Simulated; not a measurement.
An input and the part of its output that reports the observables at the nuclei.

The cell is a Materials Project structure (computed, not necessarily an observed phase), taken as it stands.

```yaml
crystal:
  lattice:
    - [7.70941014, 0.0, 0.0]
    - [0.0, 8.87048265, 0.0]
    - [0.0, 0.0, 6.39857488]
  atoms:
    - { symbol: Bi, position: [0.56136593, 0.75, 0.50898753] }
    - { symbol: Bi, position: [0.43863407, 0.25, 0.49101247] }
    - { symbol: Bi, position: [0.06136593, 0.75, 0.99101247] }
    - { symbol: Bi, position: [0.93863407, 0.25, 0.00898753] }
    - { symbol: Cl, position: [0.32737975, 0.93833067, 0.64036762] }
    - { symbol: Cl, position: [0.67262025, 0.43833067, 0.35963238] }
    - { symbol: Cl, position: [0.82737975, 0.93833067, 0.85963238] }
    - { symbol: Cl, position: [0.17262025, 0.43833067, 0.14036762] }
    - { symbol: Cl, position: [0.05294394, 0.25, 0.64219702] }
    - { symbol: Cl, position: [0.94705606, 0.75, 0.35780298] }
    - { symbol: Cl, position: [0.55294394, 0.25, 0.85780298] }
    - { symbol: Cl, position: [0.44705606, 0.75, 0.14219702] }
    - { symbol: Cl, position: [0.17262025, 0.06166933, 0.14036762] }
    - { symbol: Cl, position: [0.82737975, 0.56166933, 0.85963238] }
    - { symbol: Cl, position: [0.67262025, 0.06166933, 0.35963238] }
    - { symbol: Cl, position: [0.32737975, 0.56166933, 0.64036762] }
kpoints:
  mp_grid: { grid: [4, 3, 5] }
scf:
  occupations: { method: fermi_dirac, width: 0.02 }
hamiltonian:
  xc: pbe
  pseudopotentials: { kind: paw }
output:
  forces: true
  stress: true
  populations: true
  efg:
    quadrupole_moments_barn: { Bi: -0.516, Cl: -0.08112 }
    contact_densities: true
```

```sh
dft run input.yaml --threads 1 --pin off --max-ram 3072MiB --backend cpu --events-out ev --progress --plain --runs-dir out
```

Of the output, the block on the nuclei alone is shown; the set-up, the SCF iterations, energies, forces and stress are cut. One atom of each set with nearly equal values is shown.

```
--- PAW observables at the nuclei: V_zz in 10²¹ V/m², potentials from the cell's mean, atoms counted from 1 ---
  atom   1  Bi V_zz =   -20.113311   η = 0.7148   by run symmetry: allowed   C_q = +250.9503 MHz
            electrostatic potential = -17823.041823 V   contact ρ = 17906756.594740 e/Å³
  atom   5  Cl V_zz =   +12.891130   η = 0.8358   by run symmetry: allowed   C_q = -25.2856 MHz
            electrostatic potential = -1775.408754 V   contact ρ = 24097.171219 e/Å³
  atom   9  Cl V_zz =   +18.972706   η = 0.3307   by run symmetry: allowed   C_q = -37.2144 MHz
            electrostatic potential = -1775.421544 V   contact ρ = 24097.105116 e/Å³
```

The run took 36 s of wall time (36 s of CPU time) and 0.99 GiB at its peak, on 1 thread of Intel Xeon Platinum 8559C (Emerald Rapids) (x86_64; 48 cores open to the job, memory cap 3.0 GiB, no GPU), a shared host with a load of 0.4 a core.

Spin–orbit coupling is left out, which by the program's warning shifts gradients at and beside heavy atoms such as Bi by some per cent, and by up to a factor of two.
